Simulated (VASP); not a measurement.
# EuO (series) (Fm-3m) in VASP: further runs

Runs on EuO (series). Level: PBE. Tasks: single point.

Everything below comes from runs of VASP 6.6.1. Logs are shortened: lines on timing, memory, paths and dates and some standing lists are left out, and cuts for length are marked.

**Measured values to compare with.**

A printed reference work, monograph reports, for a bulk crystal of EuO at 300 K: band gap 1.115 eV (optical).

The runs below are set against these values where they give the same quantity.

### 1 The crystal as given

It takes space group Fm-3m (No. 225, cubic). The conventional cell has a = 5.144 Å, b = 5.144 Å, c = 5.144 Å, α = 90.00°, β = 90.00°, γ = 90.00°. Around Eu (site symmetry m-3m) lie 6 O at 2.57 Å. Around O (site symmetry m-3m) lie 6 Eu at 2.57 Å.

### 2 Single point, PBE, collinear spin, typed start

File INCAR:

```
PREC     = Accurate       # precision mode
ENCUT    = 520            # plane-wave cutoff, eV
EDIFF    = 1E-7           # SCF threshold, eV
ISMEAR   = 0              # smearing method
SIGMA    = 0.1            # smearing width, eV
LREAL    = F              # projectors in reciprocal space
LASPH    = T              # aspherical terms in the spheres
NELM     = 150            # most SCF steps
ALGO     = Normal         # electronic algorithm
ISIF     = 2              # what is computed and relaxed
LWAVE    = F              # write WAVECAR
LCHARG   = T              # write CHGCAR
ISPIN    = 2              # spin polarisation
MAGMOM   = 7.28 0         # initial moments
LORBIT   = 11             # projections on sites
LMAXMIX  = 6              # l up to which the mixer works
GGA      = PE             # functional
LELF     = T              # ELF
LVHAR    = T            
NBANDS   = 22             # bands
```

File KPOINTS:

```
regular mesh
0
Gamma
  6 6 6
```

File POSCAR:

```
EuO
1.0
    0.0000000000      2.5719500000      2.5719500000
    2.5719500000      0.0000000000      2.5719500000
    2.5719500000      2.5719500000      0.0000000000
Eu O
1 1
Direct
    0.0000000000      0.0000000000      0.0000000000
    0.5000000000      0.5000000000      0.5000000000
```

Potentials or basis: VASP PAW PBE potentials, release 64 (Eu, O).

Started as:

```console
$ cat potpaw_PBE.64/Eu/POTCAR potpaw_PBE.64/O/POTCAR > POTCAR
$ mpirun -np 1 vasp_std > vasp.out
```

OUTCAR:

```text
PREC = Accurate
   ENCUT = 520
   EDIFF = 1E-7
   ISMEAR = 0
   LREAL = F
   LASPH = T
   NELM = 150
   ISIF = 2
   ISPIN = 2
   LORBIT = 11
   GGA = PE

 ion  position               nearest neighbor table
   1  0.000  0.000  0.000-   2 2.57   2 2.57   2 2.57   2 2.57   2 2.57   2 2.57
   2  0.500  0.500  0.500-   1 2.57   1 2.57   1 2.57   1 2.57   1 2.57   1 2.57

  LATTYP: Found a face centered cubic cell.
 ALAT       =     5.1439000000

  Lattice vectors:

 A1 = (   0.0000000000,   2.5719500000,   2.5719500000)
 A2 = (   2.5719500000,   0.0000000000,   2.5719500000)
 A3 = (   2.5719500000,   2.5719500000,   0.0000000000)

Analysis of symmetry for initial positions (statically):
=====================================================================
 Subroutine PRICEL returns:
 Original cell was already a primitive cell.

 Routine SETGRP: Setting up the symmetry group for a
 face centered cubic supercell.

 Subroutine GETGRP returns: Found 48 space group operations
 (whereof 48 operations were pure point group operations)
 out of a pool of 48 trial point group operations.

The static configuration has the point symmetry O_h .

Analysis of symmetry for dynamics (positions and initial velocities):
=====================================================================
 Subroutine PRICEL returns:
 Original cell was already a primitive cell.

 Routine SETGRP: Setting up the symmetry group for a
 face centered cubic supercell.

 Subroutine GETGRP returns: Found 48 space group operations
 (whereof 48 operations were pure point group operations)
 out of a pool of 48 trial point group operations.

The dynamic configuration has the point symmetry O_h .

Analysis of structural, dynamic, and magnetic symmetry:
=====================================================================
 Subroutine PRICEL returns:
 Original cell was already a primitive cell.

 Routine SETGRP: Setting up the symmetry group for a
 face centered cubic supercell.

 Subroutine GETGRP returns: Found 48 space group operations
 (whereof 48 operations were pure point group operations)
 out of a pool of 48 trial point group operations.

The overall configuration has the point symmetry O_h .

 Subroutine INISYM returns: Found 48 space group operations
 (whereof 48 operations are pure point group operations),
 and found     1 'primitive' translations

----------------------------------------------------------------------------------------

                                     Primitive cell

  volume of cell :      34.0265

  direct lattice vectors                    reciprocal lattice vectors
     0.000000000  2.571950000  2.571950000    -0.194405023  0.194405023  0.194405023
     2.571950000  0.000000000  2.571950000     0.194405023 -0.194405023  0.194405023
     2.571950000  2.571950000  0.000000000     0.194405023  0.194405023 -0.194405023

  length of vectors
     3.637286572  3.637286572  3.637286572     0.336719378  0.336719378  0.336719378

  position of ions in fractional coordinates (direct lattice)
     0.000000000  0.000000000  0.000000000
     0.500000000  0.500000000  0.500000000

  ion indices of the primitive-cell ions
   primitive index   ion index
                 1           1
                 2           2

----------------------------------------------------------------------------------------

 KPOINTS: regular mesh

Automatic generation of k-mesh.
 Grid dimensions read from file:
 generate k-points for:    6    6    6

 Generating k-lattice:

  Cartesian coordinates                     Fractional coordinates (reciprocal lattice)
    -0.032400837  0.032400837  0.032400837     0.166666667  0.000000000  0.000000000
     0.032400837 -0.032400837  0.032400837     0.000000000  0.166666667  0.000000000
     0.032400837  0.032400837 -0.032400837     0.000000000  0.000000000  0.166666667

  Length of vectors
     0.056119896  0.056119896  0.056119896

  Shift w.r.t. Gamma in fractional coordinates (k-lattice)
     0.000000000  0.000000000  0.000000000

 Subroutine IBZKPT returns following result:
 ===========================================

 Found     16 irreducible k-points:

 Following reciprocal coordinates:
            Coordinates               Weight
  0.000000  0.000000  0.000000      1.000000
  0.166667  0.000000  0.000000      8.000000
  0.333333  0.000000  0.000000      8.000000
  0.500000  0.000000  0.000000      4.000000
  0.166667  0.166667  0.000000      6.000000
  0.333333  0.166667  0.000000     24.000000
[... 8 lines left out ...]
 -0.333333  0.333333  0.166667     24.000000
 -0.333333  0.500000  0.166667     12.000000
   k-points           NKPTS =     16   k-points in BZ     NKDIM =     16   number of bands    NBANDS=     22
   number of dos      NEDOS =    301   number of ions     NIONS =      2
   total plane-waves  NPLWV =  21952
   dimension x,y,z NGX =    28 NGY =   28 NGZ =   28
   dimension x,y,z NGXF=    56 NGYF=   56 NGZF=   56
   ions per type =               1   1
   NGX,Y,Z   is equivalent  to a cutoff of  12.80, 12.80, 12.80 a.u.
   NGXF,Y,Z  is equivalent  to a cutoff of  25.60, 25.60, 25.60 a.u.
 SYSTEM =  unknown system
   PREC   = accura    normal or accurate (medium, high low for compatibility)
   ISTART =      0    job   : 0-new  1-cont  2-samecut
   ICHARG =      2    charge: 1-file 2-atom 10-const
   ISPIN  =      2    spin polarized calculation?
   LNONCOLLINEAR =      F non collinear calculations
   LSORBIT =      F    spin-orbit coupling
   LASPH  =      T    aspherical Exc in radial PAW
   ENCUT  =  520.0 eV  38.22 Ry    6.18 a.u.   6.76  6.76  6.76*2*pi/ulx,y,z
   NELM   =    150;   NELMIN=  2; NELMDL= -5     # of ELM steps
   EDIFF  = 0.1E-06   stopping-criterion for ELM
   LREAL  =      F    real-space projection
   EDIFFG = 0.1E-05   stopping-criterion for IOM
   NSW    =      0    number of steps for IOM
   IBRION =     -1    ionic relax: 0-MD 1-quasi-New 2-CG
   NFREE  =      0    steps in history (QN), initial steepest desc. (CG)
   ISIF   =      2    stress and relaxation
   ISYM   =      2    0-nonsym 1-usesym 2-fastsym
   POTIM  = 0.5000    time-step for ionic-motion
   TEBEG  =    0.0;   TEEND  =   0.0 temperature during run
   PSTRESS=    0.0 pullay stress
   NELECT =      23.0000    total number of electrons
   NUPDOWN=      -1.0000    fix difference up-down
   EMIN   =  10.00;   EMAX   =-10.00  energy-range for DOS
   EFERMI =   0.00;   METHOD = LEGACY
   ISMEAR =     0;   SIGMA  =   0.10  broadening in eV -4-tet -1-fermi 0-gaus
   EFERMI_NEDOS =   21; number of points for ismear=-14 and -15
   IALGO  =     38    algorithm
   IMIX   =      4    mixing-type and parameters
     AMIX     =   0.40;   BMIX     =  1.00
     AMIX_MAG =   1.60;   BMIX_MAG =  1.00
  volume/ion in A,a.u.               =      17.01       114.81
  Fermi-wavevector in a.u.,A,eV,Ry     =   1.436740  2.715045 28.085452  2.064223
  Thomas-Fermi vector in A             =   2.555895
   LORBIT       =     11    0 simple, 1 ext, 2 COOP (PROOUT), +10 PAW based schemes
   GGA     = PE    functional components
   LHFCALC =     F    Hartree Fock is set to
   AEXX    =    0.0000 exact exchange contribution
   IVDW    =     0    specifies the selected vdW correction
   LEPSILON=     F    determine dielectric tensor
   LRPA    =     F    only Hartree local field effects (RPA)
 spin polarized calculation
 Gauss-broadening in eV      SIGMA  =   0.10
  energy-cutoff  :      520.00
  volume of cell :       34.03
 maximum number of plane-waves:       941
   NGX = 13   NGY = 13   NGZ = 13

 number of electron      22.9999993 magnetization       6.9723035

 Free energy of the ion-electron system (eV)
  ---------------------------------------------------
  ext. energy  EPLUGINS =         0.00000000
  ---------------------------------------------------
  free energy    TOTEN  =       -22.02200967 eV

  energy without entropy =      -22.01627530  energy(sigma->0) =      -22.01914248

 E-fermi :   4.7061     XC(G=0): -10.8635

 val. band max:        4.6716379882   @ k =   0.1667   0.1667   0.0000
 cond. band min:       4.7514898557   @ k =   0.0000   0.0000   0.0000
 fundamental gap:      0.0798518675
 Fermi energy:         4.7061112423

 spin component 1

 k-point     1 :       0.0000    0.0000    0.0000
  band No.  band energies     occupation
      1     -36.8269      1.00000
      2     -15.2276      1.00000
      3     -15.2276      1.00000
      4     -15.2276      1.00000
      5     -14.0343      1.00000
      6       0.8317      1.00000
[... 14 lines left out ...]
     21       8.5504      0.00000
     22      13.7484      0.00000

 k-point     2 :       0.1667    0.0000    0.0000
  band No.  band energies     occupation
      1     -36.8040      1.00000
      2     -15.8671      1.00000
      3     -15.2499      1.00000
      4     -15.2499      1.00000
      5     -13.4542      1.00000
      6       0.0766      1.00000
[... 14 lines left out ...]
     21       9.3517      0.00000
     22      15.2488      0.00000
[... 308 lines left out ...]
      6      -0.4533      1.00000
[... 14 lines left out ...]
     21      13.5237      0.00000
     22      14.4685      0.00000

 k-point    16 :      -0.3333    0.5000    0.1667
  band No.  band energies     occupation
      1     -36.7055      1.00000
      2     -15.9838      1.00000
      3     -15.9135      1.00000
      4     -15.7114      1.00000
      5     -13.4474      1.00000
      6       0.0207      1.00000
[... 14 lines left out ...]
     21      13.4434      0.00000
     22      14.2023      0.00000
 Fermi energy:         4.7061112423

 spin component 2

 k-point     1 :       0.0000    0.0000    0.0000
  band No.  band energies     occupation
      1     -33.7740      1.00000
      2     -14.1175      1.00000
      3     -12.9267      1.00000
      4     -12.9267      1.00000
      5     -12.9267      1.00000
      6       0.8998      1.00000
[... 14 lines left out ...]
     21       9.6692      0.00000
     22      15.6939      0.00000

 k-point     2 :       0.1667    0.0000    0.0000
  band No.  band energies     occupation
      1     -33.7444      1.00000
      2     -14.7014      1.00000
      3     -12.9502      1.00000
      4     -12.9502      1.00000
      5     -12.4404      1.00000
      6       0.2515      1.00000
[... 14 lines left out ...]
     21      10.5255      0.00000
     22      17.0226      0.00000
[... 323 lines left out ...]
     21      14.7642      0.00000
     22      15.9002      0.00000

 k-point    16 :      -0.3333    0.5000    0.1667
  band No.  band energies     occupation
      1     -33.6177      1.00000
      2     -14.7074      1.00000
      3     -13.8463      1.00000
      4     -13.5179      1.00000
      5     -12.5313      1.00000
      6       0.1040      1.00000
[... 14 lines left out ...]
     21      14.6827      0.00000
     22      15.6600      0.00000

------------------------ aborting loop because EDIFF is reached ----------------------------------------

  FORCE on cell =-STRESS in cart. coord.  units (eV):
  Direction    XX          YY          ZZ          XY          YZ          ZX
  --------------------------------------------------------------------------------------
  -------------------------------------------------------------------------------------
  Total       -0.9511695     -0.9511695     -0.9511695      0.0000000     -0.0000000     -0.0000000
  in kB      -44.7868953    -44.7868953    -44.7868953      0.0000000     -0.0000000     -0.0000000
  external PRESSURE =     -44.7868953 kB  Pullay stress =       0.0000000 kB

 VOLUME and BASIS-vectors are now :
 -----------------------------------------------------------------------------
  energy-cutoff  :      520.00
  volume of cell :       34.03
      direct lattice vectors                 reciprocal lattice vectors
     0.000000000  2.571950000  2.571950000    -0.194405023  0.194405023  0.194405023
     2.571950000  0.000000000  2.571950000     0.194405023 -0.194405023  0.194405023
     2.571950000  2.571950000  0.000000000     0.194405023  0.194405023 -0.194405023

 POSITION                                       TOTAL-FORCE (eV/Angst)
 -----------------------------------------------------------------------------------
      0.00000      0.00000      0.00000         0.000000      0.000000     -0.000000
      2.57195      2.57195      2.57195        -0.000000     -0.000000      0.000000
 -----------------------------------------------------------------------------------
    total drift:                                0.000000      0.000000      0.000000

  FREE ENERGIE OF THE ION-ELECTRON SYSTEM (eV)
  ---------------------------------------------------
  free  energy   TOTEN  =       -22.0220096677 eV

  energy  without entropy=      -22.0162752970  energy(sigma->0) =      -22.01914248

 total charge

# of ion       s       p       d       f       tot
--------------------------------------------------
    1        2.031   5.764   0.390   6.615  14.801
    2        1.555   3.391   0.000   0.000   4.946
--------------------------------------------------
tot          3.586   9.155   0.390   6.615  19.746

 magnetization (x)

# of ion       s       p       d       f       tot
--------------------------------------------------
    1       -0.012  -0.107   0.143   6.565   6.589
    2       -0.004  -0.093   0.000   0.000  -0.097
--------------------------------------------------
tot         -0.016  -0.200   0.143   6.565   6.492
```

Wall time 49 s (1 thread of Intel Xeon Platinum 8488C (Sapphire Rapids), shared host); peak memory 0.19 GiB.

Results:

| Property | Result |
| --- | --- |
| Free energy | -22.0220 eV |
| Pressure | -4.5 GPa |
| Band gap on the k mesh | none (metal or under the smearing width) |
| Net moment | 6.97 μB per cell |
| Site moments | Eu +6.59; O -0.10 μB |
| Valence electrons inside the program's atomic spheres | Eu 14.80; O 4.95 |

Levels at points of the mesh, in eV from the Fermi level:
Spin up:
```tsv
k point	band 12	band 13	band 14	band 15	band 16	band 17	band 18	band 19
(0.00, 0.00, 0.00)	-0.25	-0.25	0.05	0.05	0.05	1.61	1.61	1.61
(0.50, 0.00, 0.00)	-0.29	-0.29	-0.28	-0.25	2.22	4.32	4.32	4.70
(0.50, 0.50, 0.00)	-0.38	-0.38	-0.30	-0.06	-0.06	3.37	5.70	6.55
```
Spin down:
```tsv
k point	band 6	band 7	band 8	band 9	band 10	band 11
(0.00, 0.00, 0.00)	-3.81	-3.81	-3.81	0.65	2.72	2.72
(0.50, 0.00, 0.00)	-5.79	-4.86	-4.86	3.04	3.68	4.13
(0.50, 0.50, 0.00)	-3.85	-3.76	-3.76	-0.23	4.15	4.25
```

Caveat: spin-orbit coupling is left out, which moves the levels of the heavy elements; a cell with one magnetic atom can't hold antiferromagnetic order, which such compounds often take; without U or exact exchange the f levels are misplaced, which can close gaps and shift moments and volumes. The state reached can hang on the start; a lower one may exist.

### 3 Single point, PBE, collinear spin, typed start

File INCAR:

```
SYSTEM = EuO
  PREC = Accurate
  ENCUT = 520
  EDIFF = 1E-6
  ISMEAR = 0
  SIGMA = 0.1
  LREAL = .FALSE.
  LASPH = .TRUE.
  NELM = 150
  ALGO = Fast
  ISIF = 2
  LWAVE = .FALSE.
  LCHARG = .FALSE.
  ISPIN = 2
  MAGMOM = 7.28 0
  LORBIT = 11
  LMAXMIX = 6
  GGA = PE
  NBANDS = 22
```

File KPOINTS:

```
Automatic mesh
0
G
  14 14 14
  0 0 0
```

POSCAR is that of step 2.

Potentials or basis: VASP PAW PBE potentials, release 64 (Eu, O).

Started as:

```console
$ cat potpaw_PBE.64/Eu/POTCAR potpaw_PBE.64/O/POTCAR > POTCAR
$ mpirun -np 1 vasp_std > vasp.out
```

Wall time 6.2 min (1 thread of Intel Xeon Platinum 8488C (Sapphire Rapids), shared host); peak memory 0.28 GiB.

Results (log left out):

```yaml
Free_energy: -22.0192 eV
Pressure: -4.5 GPa
Band_gap_on_the_k_mesh: none (metal or under the smearing width)
Net_moment: 6.97 μB per cell
Site_moments: Eu +6.59; O -0.10 μB
Valence_electrons_inside_the_program's_atomic_spheres: Eu 14.80; O 4.95
```

Levels at points of the mesh, in eV from the Fermi level:
Spin up:
```csv
k point,band 11,band 12,band 13,band 14,band 15,band 16,band 17,band 18,band 19,band 20
"(0.00, 0.00, 0.00)",-0.26,-0.26,-0.26,0.04,0.04,0.04,1.60,1.60,1.64,3.84
"(0.50, 0.00, 0.00)",-0.50,-0.29,-0.29,-0.29,-0.25,2.21,4.32,4.32,4.69,7.58
"(0.50, 0.50, 0.00)",-0.41,-0.38,-0.38,-0.31,-0.06,-0.06,3.37,5.69,6.54,6.54
```
Spin down:
| k point | band 6 | band 7 | band 8 | band 9 | band 10 | band 11 |
| --- | --- | --- | --- | --- | --- | --- |
| (0.00, 0.00, 0.00) | -3.81 | -3.81 | -3.81 | 0.64 | 2.71 | 2.71 |
| (0.50, 0.00, 0.00) | -5.80 | -4.87 | -4.87 | 3.03 | 3.67 | 4.13 |
| (0.50, 0.50, 0.00) | -3.86 | -3.77 | -3.77 | -0.24 | 4.15 | 4.25 |

Caveat: spin-orbit coupling is left out, which moves the levels of the heavy elements; a cell with one magnetic atom can't hold antiferromagnetic order, which such compounds often take; without U or exact exchange the f levels are misplaced, which can close gaps and shift moments and volumes. The state reached can hang on the start; a lower one may exist.

### 4 Comparison with measurements

Step 2. Measured gap of EuO: 1.115 eV (optical; 300 K; a printed reference work, monograph). This calculation gives 0.00 eV (-1.11 eV). So large a miss can be the level of theory's own, or it may mean another phase, state or a wrong row. Spin-orbit coupling on Eu is left out. The value is that of PBE on a finite k mesh, which can miss the band edges, without temperature or zero-point motion. Semilocal functionals fall short of measured gaps as a rule. The run's magnetic order (collinear spin, typed start) needn't be the measured crystal's.

Step 3. Measured gap of EuO: 1.115 eV (optical; 300 K; a printed reference work, monograph). This calculation gives 0.00 eV (-1.11 eV). So large a miss can be the level of theory's own, or it may mean another phase, state or a wrong row. Spin-orbit coupling on Eu is left out. The value is that of PBE on a finite k mesh, which can miss the band edges, without temperature or zero-point motion. Semilocal functionals fall short of measured gaps as a rule. The run's magnetic order (collinear spin, typed start) needn't be the measured crystal's.
